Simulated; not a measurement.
## YRh2: course of a relaxation

These are results of DFT PBEsol, scalar-relativistic, plane waves, PAW, not measurements. Run with 420 eV cutoff, 8×8×8 k-mesh, Gaussian smearing of 0.10 eV, no spin polarisation.

What was changed: biaxial strain in the a-b plane, c and atoms relaxed: +2.0 %.

Command:

```bash
dft run input.yaml --threads 1 --pin off --max-ram 2560MiB --backend cpu --events-out ev --progress --plain --runs-dir out
```

Input:

```yaml
crystal:
  lattice:
    - [0.0, 3.7962491595, 3.7962491595]
    - [3.7962491595, 0.0, 3.7962491595]
    - [3.7168504842, 3.7168504842, 0.0793986752]
  atoms:
    - { symbol: "Y", position: [0.5, 0.5, 0.5] }
    - { symbol: "Y", position: [0.75, 0.75, 0.75] }
    - { symbol: Rh, position: [0.125, 0.125, 0.125] }
    - { symbol: Rh, position: [0.625, 0.125, 0.125] }
    - { symbol: Rh, position: [0.125, 0.125, 0.625] }
    - { symbol: Rh, position: [0.125, 0.625, 0.125] }
basis:
  ecutwfc: 420
kpoints:
  mp_grid: { grid: [8, 8, 8] }
hamiltonian:
  xc: pbesol
scf:
  occupations: { method: gaussian, width: 0.1 }
output:
  forces: true
  stress: true
  eigenvalues: true
relax:
  adjacent_minimum: "off"
  f_tol: 0.008
  max_steps: 40
  cell: { stress_tol: 0.015, fix: [a, b, gamma] }
```

F is the free energy. Steps run on the plane waves of an earlier cell, but the last one, and at times one on the way, on a freshly chosen basis, so a repeated geometry can differ a little in energy. The held parts of the cell keep their stress, so P needn't end at zero.

Steps:

```
step F − F(1) (eV) largest force component (eV/Å) V (Å³/atom) P (GPa)
   1         0.0000                           0.103       17.664    -4.34
   2         0.0033                           0.148       17.629    -3.89
   3        -0.0038                           0.001       17.607    -3.77
   4        -0.0038                           0.004       17.628    -3.97
   5        -0.0039                           0.000       17.620    -3.90
   6        -0.0038                           0.000       17.620    -3.90
```

Relaxed structure:

```
CELL_PARAMETERS angstrom
0.00000 3.79625 3.79625
3.79625 0.00000 3.79625
3.71074 3.71074 0.08551
ATOMIC_POSITIONS crystal
Y 0.49850 0.49850 0.50451
Y 0.75150 0.75150 0.74549
Rh 0.12500 0.12500 0.12500
Rh 0.62500 0.12500 0.12500
Rh 0.12500 0.12500 0.62500
Rh 0.12500 0.62500 0.12500
```

Symmetry: R-3m, No. 166, trigonal system. Conventional cell: a = 5.369 Å, b = 5.369 Å, c = 12.706 Å, α = 90.00°, β = 90.00°, γ = 120.00°. Y (site symmetry 3m) is surrounded by 12 Rh at 3.05 to 3.14 Å and 4 Y at 3.21 to 3.26 Å. Around Rh (site symmetry 2/m) lie 6 Rh at 2.62 to 2.68 Å. Around Rh (site symmetry -3m) lie 6 Rh at 2.62 Å.

The run converged. Time: 110 s on 1 thread of Intel(R) Xeon(R) Platinum 8259CL CPU @ 2.50GHz (Skylake/Cascade Lake), with other jobs on the host, peak memory 0.63 GiB.